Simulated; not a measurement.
## A run on AlNi₂ that went wrong

Intended: AlNi₂, r2SCAN, plane waves and PAW. The input:

```yaml
crystal:
  lattice:
    - [3.9740030242, 0.0, 0.0]
    - [-1.9870015121, 3.4415875737, 0.0]
    - [0.0, 0.0, 4.90425882]
  atoms:
    - { symbol: Al, position: [0.3333333333, 0.6666666667, 0.18987406] }
    - { symbol: Al, position: [0.6666666667, 0.3333333333, 0.81012594] }
    - { symbol: Ni, position: [0.3333333333, 0.6666666667, 0.68511004] }
    - { symbol: Ni, position: [0.6666666667, 0.3333333333, 0.31488996] }
    - { symbol: Ni, position: [0.0, 0.0, 0.5] }
    - { symbol: Ni, position: [0.0, 0.0, 0.0] }
basis:
  ecutwfc: 500
kpoints:
  mp_grid: { grid: [12, 12, 8] }
hamiltonian:
  xc: r2scan
scf:
  occupations: { method: fixed }
output:
  forces: true
  stress: true
  eigenvalues: true
```

Command:

```bash
dft run input.yaml --threads 1 --pin off --max-ram 2560MiB --backend cpu --events-out ev --progress --plain --runs-dir out
```

The program printed (HF is the Harris–Foulkes energy, dr2 the density residual in eV):

```text
Pseudopotential: Al, paw, valence charge 3, recommended cutoff 500 eV (meta_gga)
Pseudopotential: Ni, paw, valence charge 18, recommended cutoff 500 eV (meta_gga)
Crystal: 6 atoms, lattice volume = 67.075 Å³
Basis set: ecut = 500 eV, 1727 PW (Γ), exchange–correlation on 120×120×144 points (64 copies of the dense FFT grid, shifted against one another)
Bands: 47, of which v1, the nominal top of the filled ones, is band 39 counted from 1 (38 counted from 0)
Symmetry: 12 space group operations
Space group: P-3m1 (ITA 164), of the structure as read, at distance tolerance 4.1e-5 Å
k-points: 131 of 1152
PAW frozen core: Al, regenerated for the run's functional (the file was generated under x = pbe(κ = 0.804, μ = 0.2195), c = pbe(β = 0.0667))
PAW frozen core: Ni, regenerated for the run's functional (the file was generated under x = pbe(κ = 0.804, μ = 0.2195), c = pbe(β = 0.0667))
Initial density: superposition of atomic densities, corrected by the library's trained network
SCF iter   1: HF=-24463.903897 eV  Δρ=2.81e-2  dr2=3.96e-1  dr2_τ=1.87e-1
SCF iter   2: HF=-24464.332385 eV  Δρ=9.26e-2  dr2=4.75e0  dr2_τ=2.23e-2  recentre
SCF iter   3: HF=-24464.150456 eV  Δρ=2.55e-2  dr2=3.24e-1  dr2_τ=3.12e-3
SCF iter   4: HF=-24464.138226 eV  Δρ=1.08e-2  dr2=5.77e-2  dr2_τ=9.85e-4
   ...
SCF iter  12: HF=-24464.132032 eV  Δρ=6.28e-5  dr2=2.21e-6  dr2_τ=8.72e-9
SCF iter  13: HF=-24464.132032 eV  Δρ=3.10e-5  dr2=5.04e-7  dr2_τ=2.06e-9
SCF iter  14: F=-24464.132032 eV  HF=-24464.132032 eV  Δρ=4.18e-6  dr2=8.84e-9  dr2_τ=8.64e-11
SCF 1 converged in 14 iterations: F = -24464.132032 eV  dr2 = 8.84e-9
SCF converged after 14 iterations
Free energy (F): -24464.132032 eV
E sigma→0 (E₀):  -24464.132032 eV
Fermi energy:    19.615486 eV
--- Forces (eV/Å), atoms counted from 1 ---
  atom   1  Al    -0.00000000    -0.00000000    -0.21410247
  atom   2  Al     0.00000000     0.00000000     0.21410247
  atom   3  Ni     0.00000000     0.00000000    -0.08588816
  atom   4  Ni     0.00000000    -0.00000000     0.08588816
  atom   5  Ni    -0.00000000    -0.00000000     0.00000000
  atom   6  Ni    -0.00000000    -0.00000000     0.00000000
--- Stress (GPa, compression-positive) ---
        2.805349       0.000000      -0.000000
        0.000000       2.805349       0.000000
       -0.000000       0.000000       1.494666
  P = ⅓ Tr σ = 2.3685 GPa (23.685 kbar)
```

Problem. What is the cause?
A. Starting moments without spin polarisation
B. No spin polarisation on a magnet
C. A total moment locked at a wrong value
D. Plain mixing at a large step in a long cell
E. Fixed occupations on a metal

Solution. E. Bands cross the Fermi level, so no fixed count of filled bands holds at every k-point. The cure is a smearing.

Mended input, as a difference:

```diff
 scf:
-  occupations: { method: fixed }
+  occupations: { method: gaussian, width: 0.1 }
```

The mended run converges, with no gap, a pressure of 0.65 GPa. The faulty run's energy lay 127 meV per atom higher. The faulty run also carried warnings: band overlap at count; metallic iterate.

Time of the mended run: 70 s on 1 thread of Intel(R) Xeon(R) Platinum 8259CL CPU @ 2.50GHz (Skylake/Cascade Lake), on a shared host, peak memory 0.79 GiB.